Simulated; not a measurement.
A plane-wave DFT run (scalar-relativistic PAW potentials unless the input names others): input and command.

```yaml
crystal:
  lattice:
    - [-4.0500273094, 0.0, 0.0]
    - [0.0, 0.0, -6.6708601794]
    - [0.0, -7.014853072, 0.0]
  atoms:
    - { symbol: Ga, position: [0.0, 0.4994045187, 0.3333333333] }
    - { symbol: Ga, position: [0.5, 0.4994045187, 0.8333333333] }
    - { symbol: Ga, position: [0.5, 0.9994045187, 0.1666666667] }
    - { symbol: Ga, position: [0.0, 0.9994045187, 0.6666666667] }
    - { symbol: As, position: [0.0, 0.1250954813, 0.3333333333] }
    - { symbol: As, position: [0.5, 0.1250954813, 0.8333333333] }
    - { symbol: As, position: [0.5, 0.6250954813, 0.1666666667] }
    - { symbol: As, position: [0.0, 0.6250954813, 0.6666666667] }
basis:
  ecutwfc: 420
kpoints:
  mp_grid: { grid: [8, 6, 6] }
hamiltonian:
  xc: pbe
scf:
  occupations: { method: gaussian, width: 0.1 }
  mixing: { algorithm: anderson, beta: 1.5, ndim: 1, preconditioner: none }
  max_iter: 75
output:
  forces: true
  eigenvalues: true
  stress: true
```

```bash
dft run input.yaml --threads 1 --pin off --max-ram 2560MiB --backend cpu --events-out ev --progress --plain --runs-dir out
```

Task: What will the program do with this input?

Result: The program refuses it, because of mixing far too strong (scf.mixing: not typed → {"algorithm": "anderson", "beta": 1.5, "ndim": 1, "preconditioner": "none"}). Without that key it is accepted.

Abridged log:
```
Error: invalid value for `scf.mixing.beta`: must be finite and in (0, 1]; got 1.5
```